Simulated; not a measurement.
Computed with an electronic-structure code, DFT PBE, scalar-relativistic, plane waves, PAW. Settings: cutoff 420 eV, Γ-centred meshes spaced at most about 0.3 Å⁻¹, and about 0.25 Å⁻¹ or finer for metals (2π included), Gaussian smearing. No spin polarisation.

All energies are static (0 K, no zero-point motion).

**Question.** Order these relaxed structures of Y3Rh by energy, lowest first, with the energy over the lowest of them.
A.

```
CELL_PARAMETERS angstrom
5.32262 0.00000 0.00000
-2.66131 4.60952 0.00000
0.00000 0.00000 8.72067
ATOMIC_POSITIONS crystal
Y 0.00000 0.00000 0.25000
Y 0.00000 0.00000 0.75000
Y 0.33333 0.66667 0.55284
Y 0.66667 0.33333 0.05284
Y 0.33333 0.66667 0.94716
Y 0.66667 0.33333 0.44716
Rh 0.33333 0.66667 0.25000
Rh 0.66667 0.33333 0.75000
```

B.

```
CELL_PARAMETERS angstrom
0.00000 3.67541 3.67541
3.67541 0.00000 3.67541
3.67541 3.67541 0.00000
ATOMIC_POSITIONS crystal
Y 0.50000 0.50000 0.50000
Y 0.25000 0.25000 0.25000
Y 0.75000 0.75000 0.75000
Rh 0.00000 0.00000 0.00000
```

C.

```
CELL_PARAMETERS angstrom
7.06883 0.00000 0.00000
-3.53442 6.12179 0.00000
0.00000 0.00000 4.71610
ATOMIC_POSITIONS crystal
Y 0.81797 0.63593 0.25000
Y 0.18203 0.81797 0.75000
Y 0.36407 0.18203 0.25000
Y 0.18203 0.36407 0.75000
Y 0.81797 0.18203 0.25000
Y 0.63593 0.81797 0.75000
Rh 0.33333 0.66667 0.25000
Rh 0.66667 0.33333 0.75000
```

D.

```
CELL_PARAMETERS angstrom
4.99601 0.00000 0.00000
0.00000 4.99601 0.00000
0.00000 0.00000 4.03684
ATOMIC_POSITIONS crystal
Y 0.50000 0.50000 0.00000
Y 0.00000 0.50000 0.50000
Y 0.50000 0.00000 0.50000
Rh 0.00000 0.00000 0.00000
```

E.

```
CELL_PARAMETERS angstrom
7.18461 0.00000 0.00000
0.00000 9.53245 0.00000
0.00000 0.00000 6.35203
ATOMIC_POSITIONS crystal
Y 0.03667 0.25000 0.63843
Y 0.96333 0.75000 0.36157
Y 0.46333 0.75000 0.13842
Y 0.53667 0.25000 0.86157
Y 0.17651 0.06455 0.17321
Y 0.82349 0.93545 0.82679
Y 0.32349 0.93545 0.67321
Y 0.82349 0.56455 0.82679
Y 0.67651 0.06455 0.32679
Y 0.17651 0.43545 0.17321
Y 0.67651 0.43545 0.32679
Y 0.32349 0.56455 0.67321
Rh 0.38318 0.25000 0.44725
Rh 0.61682 0.75000 0.55275
Rh 0.11682 0.75000 0.94725
Rh 0.88318 0.25000 0.05275
```

**Answer.** E (0 meV/atom), A (199 meV/atom), C (307 meV/atom), D (375 meV/atom), B (452 meV/atom). Forms: E Pnma; A P6_3/mmc; C Ni3Sn (D0_19) type, P6_3/mmc; D P4/mmm; B BiF3 (D0_3) type, Fm-3m. Counting all near atoms (those within 1.25 times the shortest distance at each site; a plus sign parts nearer from farther groups; a slash parts the counts of unlike sites): E has Y 2/2+4, Rh 6+2; A has Y 1+3/3+6, Rh 2+3; C has Y 10, Rh 6+6; D has Y 8+4, Rh 8+4; B has Y 8+6, Rh 8+6. Origin: A, B, C and D, invented; E, reached from a Materials Project cell.

Cells relaxed within their symmetry can be saddle points. Some structure types and database cells were kept out of the candidates from the start, so a known form may be missing.
